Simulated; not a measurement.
**Does relaxation matter for the field gradients of SrHfO3?**

Start: an entry of the Crystallography Open Database (COD), atoms as given.

Space group Cmcm (No. 63); a = 8.1741, b = 8.1974, c = 8.1797 Å.

```csv
site,Wyckoff,site symmetry,x,y,z
Sr1,4c,m2m,0.5000,0.4380,0.2500
Sr3,4c,m2m,0.5000,0.0010,0.2500
Hf,8d,-1,0.2500,0.2500,0.0000
O9,8g,..m,0.2810,0.2660,0.2500
O13,8f,m..,0.5000,0.7410,0.0410
O17,8e,2..,0.2740,0.0000,0.0000
```

One atom of each set is listed; the run and its k-mesh use a cell of 20 atoms with edges of 5.79, 5.79, 8.18 Å.

Computed with an electronic-structure code: DFT, PBE, plane waves and PAW, scalar-relativistic, 420 eV cutoff, Γ-centred 4×4×3 k-points, Fermi–Dirac smearing 0.02 eV.

The largest force at the start is 3.2 eV/Å. Relaxing the ions at fixed cell moves them by 0.414 Å at most (atom 1, Sr) and 0.191 Å rms.

```
site  moved (Å)                                   first shell before                                first shell after  V_zz before (10²¹ V/m²)  η before
 Sr1      0.414        2 O at 2.28 Å, angle 104°; also 2 O at 2.80 Å      4 O at 2.50–2.54 Å; also 6 O at 2.91–3.13 Å                     7.76      0.64
 Sr3      0.064                                  12 O at 2.73–3.18 Å                              12 O at 2.67–3.40 Å                    -1.78      0.89
  Hf      0.000                                   6 O at 2.06–2.07 Å                               6 O at 2.08–2.10 Å                   -11.19      0.13
  O9      0.151  2 Hf at 2.06 Å, 1 Sr at 2.28 Å; also 1 Sr at 2.81 Å  2 Hf at 2.08 Å, angle 159°; also 1 Sr at 2.54 Å                    -1.55      0.61
 O13      0.230                           2 Hf at 2.07 Å, angle 161°  2 Hf at 2.10 Å, angle 154°; also 1 Sr at 2.50 Å                     1.28      0.98
 O17      0.134                           2 Hf at 2.06 Å, angle 169°                       2 Hf at 2.08 Å, angle 162°                    -1.32      0.16
```

Question: What are V_zz and η after the relaxation?

Answer: 

| site | V_zz after | η after | change of V_zz |
| --- | --- | --- | --- |
| Sr1 | -8.84 | 0.64 | – |
| Sr3 | -2.82 | 0.97 | -1.04 |
| Hf | 4.29 | 0.64 | – |
| O9 | 0.63 | 0.34 | – |
| O13 | -1.03 | 0.69 | – |
| O17 | -0.71 | 0.39 | +0.61 |

The largest change of V_zz along a kept axis is on Sr3, from -1.78 to -2.82. The whole tensor moves most on Sr1, by 13.61 along its most changed direction. In per cent, |V_zz| changes by +58 on Sr, -47 on O (all sites that start above 0.5, bar those whose gradient vanishes or changes sign or whose main axis turns by over 40°). Where |V_zz| stays above 0.1 and the axes keep their order, η moves most on O17, from 0.16 to 0.39. On Hf, Sr1, O9, O13 the largest principal value lies along another axis in the second run, so the two V_zz can't be compared directly. Forces this large mark an entry whose positions are poorly determined or wrongly transcribed.

Without spin–orbit coupling the gradients at and beside Hf can be off by some per cent, at some sites by more.
Before: The database positions are far from the calculated equilibrium, so these values describe the entry as written and may be far from the real compound's.
After: The database positions were far from equilibrium, so the relaxed structure may not be the compound's real one.

Timing: of two timed runs behind this (inputs of 20 atoms), the shorter took 39 s of wall time and the longer 2.2 min, on one thread of Intel Xeon Platinum 8488C (Sapphire Rapids). Launch command: `dft run input.yaml --threads 1 --pin off --max-ram 3072MiB --backend cpu --events-out ev --progress --plain --runs-dir out`. The hosts were shared with other jobs. The program was a development build.
